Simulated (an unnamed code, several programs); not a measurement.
BaCd2P2 (P-3m1) from a database of computed structures, relaxed with PBE in the unnamed code (plane waves, PAW): it is trigonal, P-3m1 (No. 164); a = 4.446 Å, c = 7.599 Å in the conventional setting, 26.02 Å³ an atom. Around Ba lie 6 P at 3.26 Å; around Cd lie 4 P at 2.68–2.78 Å; around P lie 4 Cd at 2.68–2.78 Å and 3 Ba at 3.26 Å. The cell was then scaled with its shape and fractional coordinates held, which makes it stiffer than a relaxed compression. Spin-unpolarised throughout; all numbers are computed.

```tsv
V (Å³/atom)	E (meV/atom)
24.459	17.44
26.020	0.00
26.801	3.64
27.581	13.85
```

Task: Pass a cubic E = c₀ + c₁u + c₂u² + c₃u³, with u = V − 26.215 Å³, through these points.

Result: c₀ = 0.22, c₁ = +2.366, c₂ = 6.166, c₃ = -0.4358 (meV and Å³).

Task: Where is the minimum, and what bulk modulus follows?

Result: dE/du = 0 at u = -0.188, so V₀ = 26.03 Å³. B = V₀ d²E/dV² = 26.03 × (2c₂ + 6c₃u) = 26.03 × 12.823 = 334 meV/Å³, and 1 meV/Å³ is 0.16022 GPa: 53 GPa. A third-order Birch-Murnaghan fit to all five points gives 26.02 Å³ and 53 GPa.

Task: Predict the energy and the pressure at the withheld volume, 25.240 Å³.

Result: With u = -0.975: E ≈ 4.18 meV and P = −dE/dV ≈ +1.75 GPa. The run gives 4.14 meV and, from its stress, +1.74 GPa.

Time and hardware: 5 of the runs behind this (PBE single point; inputs of 5 atoms) needed 3.1 to 3.4 s of wall time each (median 3.2 s), on 2 threads of Arm Neoverse V2. Launch command: `dft run input.yaml --threads 2 --pin off --max-ram 3686MiB --backend cpu --events-out ev --progress --plain --runs-dir out`. The hosts were shared, so the times are rough. The unnamed code was a development build.
